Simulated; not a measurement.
**InTe: elastic constants**

Aim: the elastic tensor from the stress of slightly strained cells, and the moduli that follow. Runs: cell and atoms relaxed (PAW); reference run (PAW); cell relaxed at 2 GPa (PAW); at 2 GPa (PAW).

Method: DFT PBEsol, frozen-core PAW, scalar-relativistic unless said.

2 further runs of the same task are left out: 2 set aside as unsound or not needed.

## (1) The structure to begin with

It takes space group Fm-3m (No. 225, cubic). The conventional cell has a = 6.160 Å, b = 6.160 Å, c = 6.160 Å, α = 90.00°, β = 90.00°, γ = 90.00°. In (site symmetry m-3m) is surrounded by 6 Te at 3.08 Å. Te (site symmetry m-3m) is surrounded by 6 In at 3.08 Å.

Structure file:

```
CELL_PARAMETERS angstrom
0.00000 3.08000 3.08000
3.08000 0.00000 3.08000
3.08000 3.08000 0.00000
ATOMIC_POSITIONS crystal
In 0.00000 0.00000 0.00000
Te 0.50000 0.50000 0.50000
```

Cartesian axes are those of the input's lattice vectors. The structure goes back to a database entry.

## (2) Cell and atoms relaxed, PAW

Input file input.yaml:

```yaml
crystal:
  lattice:
    - [0.0, 3.08, 3.08]
    - [3.08, 0.0, 3.08]
    - [3.08, 3.08, 0.0]
  atoms:
    - { symbol: In, position: [0.0, 0.0, 0.0] }
    - { symbol: Te, position: [0.5, 0.5, 0.5] }
kpoints:
  mp_grid: { grid: [14, 14, 14] }
scf:
  occupations: { method: fermi_dirac, width: 0.1 }
hamiltonian:
  xc: pbesol
  pseudopotentials: { kind: paw }
relax:
  f_tol: 0.002
  max_steps: 80
  cell: {}
output:
  forces: true
  stress: true
```

Launch:

```bash
dft run input.yaml --threads 1 --pin off --max-ram 2560MiB --backend cpu --events-out ev --progress --plain --runs-dir out
```

Output (excerpt; [...] marks lines left out):

```text
[...]
Pseudopotentials: kind: paw
Pseudopotential: In, paw, valence charge 13, recommended cutoff 420 eV (normal), In.paw
Pseudopotential: Te, paw, valence charge 16, recommended cutoff 420 eV (normal), Te.paw
Functional definition: PBEsol
[...]
Crystal: 2 atoms, lattice volume = 58.436 Å³
Basis set: ecut = 420 eV, 1139 PW (Γ), exchange–correlation on 60×60×60 points (8 copies of the dense FFT grid, shifted against one another)
Bands: 19, of which v1, the nominal top of the filled ones, is band 15 counted from 1 (14 counted from 0)
Symmetry: 48 space group operations
Space group: Fm-3m (ITA 225), of the structure as read, at distance tolerance 3.9e-5 Å
k-points: 104 of 2744
[...]
       -0.021574      -0.000000      -0.000000
       -0.000000      -0.021574      -0.000000
       -0.000000      -0.000000      -0.021574
  P = ⅓ Tr σ = -0.0216 GPa (-0.216 kbar)
--- Relaxed structure (2 steps of the walk, 2 accepted, 1 SCFs on fresh bases) ---
  F+E_penalty+E_count = -12427.50817805 eV   max|allowed force component| = 4.773e-29 eV/Å   (the final SCF, on the basis selected at the relaxed cell)
  cell:  # Å, volume = 58.5346 Å³
    - [-1.528611609868677e-34, 3.0817273057825547, 3.0817273057825547]
    - [3.0817273057825547, -1.7833802115134564e-34, 3.0817273057825547]
    - [3.0817273057825547, 3.0817273057825547, 1.0190744065791179e-34]
  atoms:
    - { symbol: In, position: [-3.3585552880636775e-37, 1.3230672346917513e-37, 3.765652898738063e-37] }
    - { symbol: Te, position: [0.49999999999999994, 0.49999999999999994, 0.49999999999999994] }
```

Wall time 9.1 s (1 thread of Intel Xeon Platinum 8488C (Sapphire Rapids), shared host); peak memory 0.47 GiB.

The steps of the relaxation:

| step | energy from step 1 (eV/cell) | largest force component (eV/Å) | pressure (GPa) | volume (Å³) |
| --- | --- | --- | --- | --- |
| 1 | 0.0000 | 0.0000 | 0.06 | 58.44 |
| 2 | 0.0000 | 0.0000 | -0.02 | 58.53 |
| 3 | 0.0000 | 0.0000 | -0.02 | 58.53 |

Step 1 is the start. Step 3 repeats the geometry before on a plane-wave basis chosen anew for that cell, so the energy can jump there without any move; the table keeps such jumps.

| input's cell | before | after | change |
| --- | --- | --- | --- |
| a (Å) | 4.356 | 4.358 | +0.1 % |
| b (Å) | 4.356 | 4.358 | +0.1 % |
| c (Å) | 4.356 | 4.358 | +0.1 % |
| volume (Å³/atom) | 29.22 | 29.27 | +0.2 % |

## (3) Reference run, PAW

Input file input.yaml:

```yaml
crystal:
  lattice:
    - [0.0, 3.08172730578, 3.08172730578]
    - [3.08172730578, 0.0, 3.08172730578]
    - [3.08172730578, 3.08172730578, 0.0]
  atoms:
    - { symbol: In, position: [0.0, 0.0, 0.0] }
    - { symbol: Te, position: [0.5, 0.5, 0.5] }
kpoints:
  mp_grid: { grid: [14, 14, 14] }
scf:
  occupations: { method: fermi_dirac, width: 0.1 }
hamiltonian:
  xc: pbesol
  pseudopotentials: { kind: paw }
elastic:
  mode: relaxed_ion
  stencil: two_point
  amplitude: 0.005
```

Launch:

```bash
dft run input.yaml --threads 1 --pin off --max-ram 2560MiB --backend cpu --events-out ev --progress --plain --runs-dir out
```

Output:

```text
Engine: dft
[... 4 set-up lines as earlier in the session ...]
  exchange = pbesol_x
  correlation = pbesol_c
Crystal: 2 atoms, lattice volume = 58.535 Å³
Basis set: ecut = 420 eV, 1139 PW (Γ), exchange–correlation on 60×60×60 points (8 copies of the dense FFT grid, shifted against one another)
Bands: 19, of which v1, the nominal top of the filled ones, is band 15 counted from 1 (14 counted from 0)
[... 2 set-up lines as earlier in the session ...]
k-points: 104 of 2744
Non-local potential: In, projectors of the file, l = 0: 2, l = 1: 2, l = 2: 2, l = 3: 2
Non-local potential: Te, projectors of the file, l = 0: 2, l = 1: 2, l = 2: 2, l = 3: 2
PAW form: soft (Blöchl's): semilocal exchange-correlation on the pseudo side does not see the compensation charge
PAW frozen core: In, regenerated for the run's functional, and the local potential with it (the file was generated under x = pbe(κ = 0.804, μ = 0.2195149727645171), c = pbe(β = 0.06672455060314922))
PAW frozen core: Te, regenerated for the run's functional, and the local potential with it (the file was generated under x = pbe(κ = 0.804, μ = 0.2195149727645171), c = pbe(β = 0.06672455060314922))
PAW one-centre angular grid: In, 590 points (default); XC on 64 Gauss nodes
PAW one-centre angular grid: Te, 590 points (default); XC on 64 Gauss nodes
Initial density: superposition of atomic densities (neutral atoms: chi_scale 0, normalization atom), corrected by the library's trained network
Initial wavefunctions: pseudopotential atomic-orbital guess
Functional: x = pbesol(κ = 0.804, μ = 0.12345679012345678), c = pbesol(β = 0.046)
SCF iter   1: F=—  HF=-12427.512429 eV  |F-HF|=—  |Δ(HF+E_count)|=         —  Δρ=2.93e-3  dr2=6.42e-3  ethr=1.77e-3  ⟨swp⟩=5.9  Hψ=10055  notcnv=0
preconditioner: auto → Kerker (q_TF=auto, 2.427 Å⁻¹)  [metal: Δε(μ)=0.030 eV  Ē_g=14.251 eV  σ=0.100 eV  W_gap=0.08  n_scr=14 (ndim 8)  ℏωp=21.2 eV  f_vac=0.009  D(μ)=0.98/eV (n_scr^D=0)]
SCF iter   2: F=—  HF=-12427.508876 eV  |F-HF|=—  |Δ(HF+E_count)|=   3.55e-3  Δρ=1.83e-3  dr2=2.90e-3  ethr=2.21e-5  ⟨swp⟩=2.5  Hψ=3628  notcnv=0
SCF iter   3: F=—  HF=-12427.508353 eV  |F-HF|=—  |Δ(HF+E_count)|=   5.23e-4  Δρ=7.76e-4  dr2=2.27e-4  ethr=1.00e-5  ⟨swp⟩=2.0  Hψ=3493  notcnv=0
SCF iter   4: F=—  HF=-12427.508174 eV  |F-HF|=—  |Δ(HF+E_count)|=   1.79e-4  Δρ=2.43e-4  dr2=6.18e-5  ethr=7.82e-7  ⟨swp⟩=2.0  Hψ=3496  notcnv=0
SCF iter   5: F=—  HF=-12427.508180 eV  |F-HF|=—  |Δ(HF+E_count)|=   6.05e-6  Δρ=1.49e-4  dr2=1.85e-5  ethr=2.13e-7  ⟨swp⟩=1.1  Hψ=1998  notcnv=0
SCF iter   6: F=—  HF=-12427.508178 eV  |F-HF|=—  |Δ(HF+E_count)|=   1.83e-6  Δρ=2.66e-5  dr2=7.27e-7  ethr=6.37e-8  ⟨swp⟩=2.7  Hψ=3436  notcnv=0
SCF iter   7: F=—  HF=-12427.508178 eV  |F-HF|=—  |Δ(HF+E_count)|=   1.27e-7  Δρ=3.94e-6  dr2=1.65e-8  ethr=2.51e-9  ⟨swp⟩=2.2  Hψ=2729  notcnv=0
SCF iter   8: F=—  HF=-12427.508178 eV  |F-HF|=—  |Δ(HF+E_count)|=   3.13e-9  Δρ=8.26e-7  dr2=2.34e-10  ethr=5.68e-11  ⟨swp⟩=2.4  Hψ=3294  notcnv=0
SCF iter   9: F=—  HF=-12427.508178 eV  |F-HF|=—  |Δ(HF+E_count)|=  5.46e-12  Δρ=2.53e-7  dr2=2.83e-11  ethr=8.07e-13 (applied; sched 1.00e-12)  ⟨swp⟩=2.0  Hψ=3497  notcnv=0
SCF iter  10: F=—  HF=-12427.508178 eV  |F-HF|=—  |Δ(HF+E_count)|=  1.82e-11  Δρ=3.92e-8  dr2=8.35e-13  ethr=9.75e-14 (applied; sched 1.00e-12)  ⟨swp⟩=2.1  Hψ=3473  notcnv=0
SCF iter  11: F=-12427.508178 eV  HF=-12427.508178 eV  |F-HF|=0.00e0  |Δ(HF+E_count)|=    0.00e0  Δρ=5.73e-9  dr2=1.87e-14  ethr=1.00e-12  ⟨swp⟩=5.0  Hψ=6951  notcnv=0
SCF 1 converged in 11 iterations: F = -12427.508178 eV  dr2 = 1.87e-14
Crystal: 2 atoms, lattice volume = 58.242 Å³
Symmetry: 16 space group operations
k-points: 244 of 2744
Initial density: handed on by an earlier stage of this run
Initial wavefunctions: those handed on with the density
iter 1 solved again at ethr=1.74e-7 eV; its pass at ethr=3.10e-3 eV (dr2=5.05e-5 eV) is discarded
SCF iter   1: F=—  HF=-12427.507838 eV  |F-HF|=—  |Δ(HF+E_count)|=         —  Δρ=2.14e-4  dr2=2.13e-5  ethr=1.74e-7  ⟨swp⟩=3.0  Hψ=29817  notcnv=0
preconditioner: auto → Kerker (q_TF=auto, 2.429 Å⁻¹)  [metal: Δε(μ)=0.009 eV  Ē_g=14.312 eV  σ=0.100 eV  W_gap=0.02  n_scr=14 (ndim 8)  ℏωp=21.2 eV  f_vac=0.003  D(μ)=0.98/eV (n_scr^D=0)]
SCF iter   2: F=—  HF=-12427.507836 eV  |F-HF|=—  |Δ(HF+E_count)|=   2.57e-6  Δρ=1.35e-4  dr2=8.84e-6  ethr=7.34e-8  ⟨swp⟩=1.0  Hψ=4636  notcnv=0
SCF iter   3: F=—  HF=-12427.507836 eV  |F-HF|=—  |Δ(HF+E_count)|=   2.34e-8  Δρ=1.61e-5  dr2=2.34e-7  ethr=3.05e-8  ⟨swp⟩=1.7  Hψ=5640  notcnv=0
SCF iter   4: F=—  HF=-12427.507836 eV  |F-HF|=—  |Δ(HF+E_count)|=   5.72e-7  Δρ=5.82e-6  dr2=3.44e-8  ethr=8.08e-10  ⟨swp⟩=2.2  Hψ=6614  notcnv=0
SCF iter   5: F=—  HF=-12427.507836 eV  |F-HF|=—  |Δ(HF+E_count)|=   3.54e-9  Δρ=1.67e-6  dr2=2.44e-9  ethr=1.19e-10  ⟨swp⟩=2.0  Hψ=8170  notcnv=0
SCF iter   6: F=—  HF=-12427.507836 eV  |F-HF|=—  |Δ(HF+E_count)|=  9.64e-10  Δρ=5.02e-7  dr2=2.04e-10  ethr=8.41e-12  ⟨swp⟩=2.0  Hψ=8112  notcnv=0
SCF iter   7: F=—  HF=-12427.507836 eV  |F-HF|=—  |Δ(HF+E_count)|=  8.37e-11  Δρ=8.80e-8  dr2=4.20e-12  ethr=7.04e-13 (applied; sched 1.00e-12)  ⟨swp⟩=2.4  Hψ=6891  notcnv=0
SCF iter   8: F=—  HF=-12427.507836 eV  |F-HF|=—  |Δ(HF+E_count)|=    0.00e0  Δρ=2.35e-8  dr2=2.69e-13  ethr=1.45e-14 (applied; sched 1.00e-12)  ⟨swp⟩=2.0  Hψ=6948  notcnv=0
SCF iter   9: F=-12427.507836 eV  HF=-12427.507836 eV  |F-HF|=3.64e-12  |Δ(HF+E_count)|=    0.00e0  Δρ=6.43e-9  dr2=2.71e-14  ethr=1.00e-12  ⟨swp⟩=4.9  Hψ=15780  notcnv=0
SCF 2 converged in 9 iterations: F = -12427.507836 eV  dr2 = 2.71e-14
Crystal: 2 atoms, lattice volume = 58.827 Å³
iter 1 solved again at ethr=6.36e-10 eV; its pass at ethr=3.10e-3 eV (dr2=1.84e-7 eV) is discarded
SCF iter   1: F=—  HF=-12427.507760 eV  |F-HF|=—  |Δ(HF+E_count)|=         —  Δρ=9.00e-5  dr2=1.94e-7  ethr=6.36e-10  ⟨swp⟩=2.7  Hψ=26970  notcnv=0
preconditioner: auto → Kerker (q_TF=auto, 2.425 Å⁻¹)  [metal: Δε(μ)=0.008 eV  Ē_g=14.270 eV  σ=0.100 eV  W_gap=0.02  n_scr=14 (ndim 8)  ℏωp=21.1 eV  f_vac=0.005  D(μ)=0.99/eV (n_scr^D=0)]
SCF iter   2: F=—  HF=-12427.507775 eV  |F-HF|=—  |Δ(HF+E_count)|=   1.52e-5  Δρ=4.57e-5  dr2=5.96e-8  ethr=6.36e-10  ⟨swp⟩=1.0  Hψ=4638  notcnv=0
SCF iter   3: F=—  HF=-12427.507780 eV  |F-HF|=—  |Δ(HF+E_count)|=   5.40e-6  Δρ=1.60e-6  dr2=8.54e-10  ethr=2.05e-10  ⟨swp⟩=1.9  Hψ=5074  notcnv=0
SCF iter   4: F=—  HF=-12427.507780 eV  |F-HF|=—  |Δ(HF+E_count)|=   4.31e-9  Δρ=4.60e-7  dr2=2.85e-11  ethr=2.95e-12  ⟨swp⟩=2.2  Hψ=6342  notcnv=0
SCF iter   5: F=—  HF=-12427.507780 eV  |F-HF|=—  |Δ(HF+E_count)|=  4.31e-10  Δρ=7.48e-8  dr2=3.14e-12  ethr=9.83e-14 (applied; sched 1.00e-12)  ⟨swp⟩=2.0  Hψ=8027  notcnv=0
SCF iter   6: F=—  HF=-12427.507780 eV  |F-HF|=—  |Δ(HF+E_count)|=    0.00e0  Δρ=1.76e-8  dr2=2.96e-13  ethr=1.08e-14 (applied; sched 1.00e-12)  ⟨swp⟩=2.0  Hψ=5560  notcnv=0
SCF iter   7: F=-12427.507780 eV  HF=-12427.507780 eV  |F-HF|=1.82e-12  |Δ(HF+E_count)|=    0.00e0  Δρ=6.01e-9  dr2=2.67e-14  ethr=1.00e-12  ⟨swp⟩=4.2  Hψ=15195  notcnv=0
SCF 3 converged in 7 iterations: F = -12427.507780 eV  dr2 = 2.67e-14
Crystal: 2 atoms, lattice volume = 58.534 Å³
Symmetry: 8 space group operations
k-points: 428 of 2744
iter 1 solved again at ethr=4.84e-8 eV; its pass at ethr=3.10e-3 eV (dr2=1.40e-5 eV) is discarded
SCF iter   1: F=—  HF=-12427.508132 eV  |F-HF|=—  |Δ(HF+E_count)|=         —  Δρ=7.48e-5  dr2=4.14e-6  ethr=4.84e-8  ⟨swp⟩=3.0  Hψ=49902  notcnv=0
preconditioner: auto → Kerker (q_TF=auto, 2.427 Å⁻¹)  [metal: Δε(μ)=0.012 eV  Ē_g=14.289 eV  σ=0.100 eV  W_gap=0.03  n_scr=14 (ndim 8)  ℏωp=21.2 eV  f_vac=0.004  D(μ)=0.98/eV (n_scr^D=0)]
SCF iter   2: F=—  HF=-12427.508132 eV  |F-HF|=—  |Δ(HF+E_count)|=   7.35e-7  Δρ=4.85e-5  dr2=2.05e-6  ethr=1.43e-8  ⟨swp⟩=1.0  Hψ=8134  notcnv=0
SCF iter   3: F=—  HF=-12427.508131 eV  |F-HF|=—  |Δ(HF+E_count)|=   5.74e-7  Δρ=9.14e-6  dr2=5.89e-8  ethr=7.07e-9  ⟨swp⟩=2.0  Hψ=10059  notcnv=0
SCF iter   4: F=—  HF=-12427.508131 eV  |F-HF|=—  |Δ(HF+E_count)|=   4.14e-9  Δρ=2.11e-6  dr2=3.78e-9  ethr=2.03e-10  ⟨swp⟩=2.4  Hψ=11376  notcnv=0
SCF iter   5: F=—  HF=-12427.508131 eV  |F-HF|=—  |Δ(HF+E_count)|=  5.64e-10  Δρ=6.64e-7  dr2=2.32e-10  ethr=1.31e-11  ⟨swp⟩=2.0  Hψ=12074  notcnv=0
SCF iter   6: F=—  HF=-12427.508131 eV  |F-HF|=—  |Δ(HF+E_count)|=  9.82e-11  Δρ=2.06e-7  dr2=1.84e-11  ethr=8.00e-13 (applied; sched 1.00e-12)  ⟨swp⟩=2.0  Hψ=12211  notcnv=0
SCF iter   7: F=—  HF=-12427.508131 eV  |F-HF|=—  |Δ(HF+E_count)|=  1.09e-11  Δρ=2.72e-8  dr2=3.44e-13  ethr=6.33e-14 (applied; sched 1.00e-12)  ⟨swp⟩=2.0  Hψ=12272  notcnv=0
SCF iter   8: F=-12427.508131 eV  HF=-12427.508131 eV  |F-HF|=3.64e-12  |Δ(HF+E_count)|=  3.64e-12  Δρ=6.25e-9  dr2=2.12e-14  ethr=1.00e-12  ⟨swp⟩=4.7  Hψ=28441  notcnv=0
SCF 4 converged in 8 iterations: F = -12427.508131 eV  dr2 = 2.12e-14
iter 1 solved again at ethr=1.51e-10 eV; its pass at ethr=3.10e-3 eV (dr2=4.39e-8 eV) is discarded
SCF iter   1: F=—  HF=-12427.508122 eV  |F-HF|=—  |Δ(HF+E_count)|=         —  Δρ=5.90e-5  dr2=4.39e-8  ethr=1.51e-10  ⟨swp⟩=2.9  Hψ=47711  notcnv=0
SCF iter   2: F=—  HF=-12427.508129 eV  |F-HF|=—  |Δ(HF+E_count)|=   6.51e-6  Δρ=2.99e-5  dr2=1.19e-8  ethr=1.51e-10  ⟨swp⟩=1.0  Hψ=8132  notcnv=0
SCF iter   3: F=—  HF=-12427.508131 eV  |F-HF|=—  |Δ(HF+E_count)|=   2.37e-6  Δρ=4.23e-7  dr2=1.60e-10  ethr=4.10e-11  ⟨swp⟩=1.0  Hψ=8132  notcnv=0
SCF iter   4: F=—  HF=-12427.508131 eV  |F-HF|=—  |Δ(HF+E_count)|=  9.09e-11  Δρ=1.12e-7  dr2=1.30e-11  ethr=5.51e-13 (applied; sched 1.00e-12)  ⟨swp⟩=2.0  Hψ=9547  notcnv=0
SCF iter   5: F=—  HF=-12427.508131 eV  |F-HF|=—  |Δ(HF+E_count)|=  1.09e-11  Δρ=3.12e-8  dr2=5.76e-13  ethr=4.49e-14 (applied; sched 1.00e-12)  ⟨swp⟩=2.1  Hψ=10539  notcnv=0
SCF iter   6: F=-12427.508131 eV  HF=-12427.508131 eV  |F-HF|=0.00e0  |Δ(HF+E_count)|=  3.64e-12  Δρ=6.79e-9  dr2=3.62e-14  ethr=1.00e-12  ⟨swp⟩=5.0  Hψ=29868  notcnv=0
SCF 5 converged in 6 iterations: F = -12427.508131 eV  dr2 = 3.62e-14
SCF converged after 11 iterations
Free energy (F): -12427.508178 eV
Harris-Foulkes:  -12427.508178 eV  (|F-HF|=0.00e0)
Internal energy: -12427.476702 eV  (E = F + TS)
E sigma→0 (E₀):  -12427.492440 eV
Entropy (-TS):   -0.031476 eV (-15.738 meV/atom)
Fermi energy:    9.696807 eV
--- Per-component energies (eV) ---
  E_band       = -280.707937
  E_kinetic    = 423.164279
  E_local      = -2323.334544  (includes V_loc(G=0)·N_el)
  E_nonlocal   = 60.329831
  E_hartree    = 1222.196674
  E_xc         = -337.456488
  E_vxc        = -204.711633  (∫ρ·V_xc dr)
  E_paw        = -8667.219635  (= ΣΔE_a)
  E_vpaw       = -680.549106  (= ΣTr[D̂ρ^β])
  E_aug_tail   = -0.000122  (compensation charges beyond the density's cutoff)
  E_ewald      = -2805.767416
  E_core_change = 0.610718  (= ΣΔE_core)
  E_smearing   = -0.031476  (= −TS)
  E_closure    = 0.000000  (closes the sum)
  Σ components = -12427.508178   (vs F -12427.508178, Δ=0.00e0)
--- Forces (eV/Å), atoms counted from 1 ---
  atom   1  In    -0.00000000     0.00000000     0.00000000
  atom   2  Te     0.00000000    -0.00000000     0.00000000
  max |Σ_I F_I| component: 4.48e-29 eV/Å
--- Stress (GPa, compression-positive) ---
       -0.021574      -0.000000      -0.000000
       -0.000000      -0.021574       0.000000
       -0.000000       0.000000      -0.021574
  P = ⅓ Tr σ = -0.0216 GPa (-0.216 kbar)
--- Band table (eV; the first three rows and the last of 104) ---
  k-point 0: bands = ["-27.2562", "-27.2562", "-27.2526", "-27.2526", "-27.2526", "-4.9032", "-4.9032", "-4.8794", "-4.8794", "-4.8794", "-2.9158", "7.4457", "8.1007", "8.1007", "8.1007", "15.0082", "15.0082", "15.0082", "15.2619"]
  k-point 1: bands = ["-27.2562", "-27.2562", "-27.2526", "-27.2525", "-27.2525", "-4.9046", "-4.9046", "-4.8794", "-4.8783", "-4.8783", "-2.8732", "6.7624", "8.1070", "8.1070", "8.7250", "14.4899", "14.6196", "14.6196", "15.3567"]
  k-point 2: bands = ["-27.2562", "-27.2562", "-27.2525", "-27.2524", "-27.2524", "-4.9088", "-4.9088", "-4.8795", "-4.8749", "-4.8749", "-2.7484", "5.8257", "8.1273", "8.1273", "9.4742", "13.7826", "13.9253", "13.9253", "15.3327"]
  k-point 103: bands = ["-27.2564", "-27.2556", "-27.2522", "-27.2517", "-27.2509", "-5.0521", "-4.9109", "-4.8761", "-4.8623", "-4.8364", "-1.1369", "4.2506", "5.0701", "5.4917", "9.7719", "12.5858", "14.4139", "15.5629", "17.5052"]
--- Elastic constants: 2 strain directions × 2 members + reference (group order 48) ---
  dense FFT box of the reference and of every strained cell: 30×30×30
  strains applied: 11, 23; error gains: componentwise 1.00 (the most a stress slope's error grows in a printed constant), spectral 1.73 (1 for all six strains in a standard setting)
  C = ∂σ_k/∂η_j (tension-positive GPa; Voigt order 11 22 33 23 13 12):
        81.365     30.949     30.949      0.000      0.000     -0.000
        30.949     81.365     30.949     -0.000      0.000      0.000
        30.949     30.949     81.365     -0.000     -0.000      0.000
         0.000      0.000      0.000     10.466     -0.000      0.000
        -0.000      0.000      0.000      0.000     10.466      0.000
         0.000      0.000      0.000     -0.000     -0.000     10.466
  reference stress σ⁰ (GPa):      0.022      0.022      0.022     -0.000      0.000      0.000
  C* (energy form; C + prestress term) asymmetry max|C*_kj − C*_jk| = 2.132e-14 GPa — a small one proves nothing (zero by symmetry where the batch's group is 432, −43m or m−3m); a large one is finite-difference/SCF noise where every solve meets its electron count
  moduli (Voigt/Reuss/Hill, GPa): K = 47.75/47.75/47.75   G = 16.36/13.66/15.01   E = 40.77   ν = 0.358
  mechanically stable: yes (min eigenvalue of sym C = 10.47 GPa)
  strain η (Voigt 11):  stress-route row diagonal C_11 = 81.36 GPa, energy-path curvature d²(F+E_count+ΔE)/dδ²/Ω₀ = 81.30 GPa
         δ    σ_11 (GPa)             F (eV)   n_scf  n_hpsi   n_pw
    -5.000e-3      -0.4042      -12427.5078364       9   97218   1158   relax 0 steps, max|allowed force component| 8.87e-30 eV/Å
     5.000e-3       0.4094      -12427.5077801       7   76388   1171   relax 0 steps, max|allowed force component| 2.27e-30 eV/Å
  strain η (Voigt 23):  stress-route row diagonal C_44 = 10.47 GPa, energy-path curvature d²(F+E_count+ΔE)/dδ²/Ω₀ = 10.45 GPa
         δ    σ_23 (GPa)             F (eV)   n_scf  n_hpsi   n_pw
    -5.000e-3      -0.0523      -12427.5081310       8  152525   1163   relax 0 steps, max|allowed force component| 1.48e-29 eV/Å
     5.000e-3       0.0523      -12427.5081310       6  122013   1163   relax 0 steps, max|allowed force component| 1.09e-28 eV/Å
```

Run time: 49 s. Hardware: 1 thread of Intel Xeon Platinum 8488C (Sapphire Rapids), shared host; peak memory 0.72 GiB.

C in GPa (Voigt order xx, yy, zz, yz, xz, xy):

```
81.4 30.9 30.9  0.0  0.0  0.0
30.9 81.4 30.9  0.0  0.0  0.0
30.9 30.9 81.4  0.0  0.0  0.0
 0.0  0.0  0.0 10.5  0.0  0.0
 0.0  0.0  0.0  0.0 10.5  0.0
 0.0  0.0  0.0  0.0  0.0 10.5
```

[end of part 1 of 3]
